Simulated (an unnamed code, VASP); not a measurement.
# AlPt3 in VASP and in the unnamed code

```
CELL_PARAMETERS angstrom
3.76450 0.00000 0.00000
0.00000 3.76450 0.00000
0.00000 0.00000 3.76450
ATOMIC_POSITIONS crystal
Al 0.00000 0.00000 0.00000
Pt 0.00000 0.50000 0.50000
Pt 0.50000 0.00000 0.50000
Pt 0.50000 0.50000 0.00000
```

Alike in both runs: task single point; functional PBEsol; k mesh 12 × 12 × 12; occupations gaussian, width 0.1 eV; no spin polarisation.

|  | VASP | unnamed code |
| --- | --- | --- |
| version | VASP 6.6.1 | unnamed code |
| potentials or method | VASP PAW PBE potentials, release 64 (Al, Pt) | scalar-relativistic, plane waves, PAW |
| plane-wave cutoff (eV) | 520 | 420 |
| valence electrons in the cell | 33 | 57 |

```csv
,VASP,unnamed code,unnamed code less VASP
gap on the k mesh at the Fermi level (eV),none,none,-
pressure (GPa),26.8,27.0,+0.26
```

A gap of «none» marks a metal or a gap that the smearing closes. The two sets of potentials don't hold the same shells in valence.

Caveats: so large a pressure means that the cell lies far from this level's equilibrium, or that cutoff or potentials fall short (VASP); the potentials were made for another functional, which shifts forces and pressure (VASP). Spin-orbit coupling is left out, which matters for the levels of Pt.

How long it took:

- unnamed code: 6.6 s of wall time on 1 thread (processor not recorded), started by `dft run input.yaml --threads 1 --pin off --max-ram 1331MiB --backend cpu --events-out ev --progress --plain --runs-dir out`.

Each time is that of a single run on a shared host, so it is rough. A time includes anything else that the run computed. The unnamed code was a development build. These times show the scale of the cost.
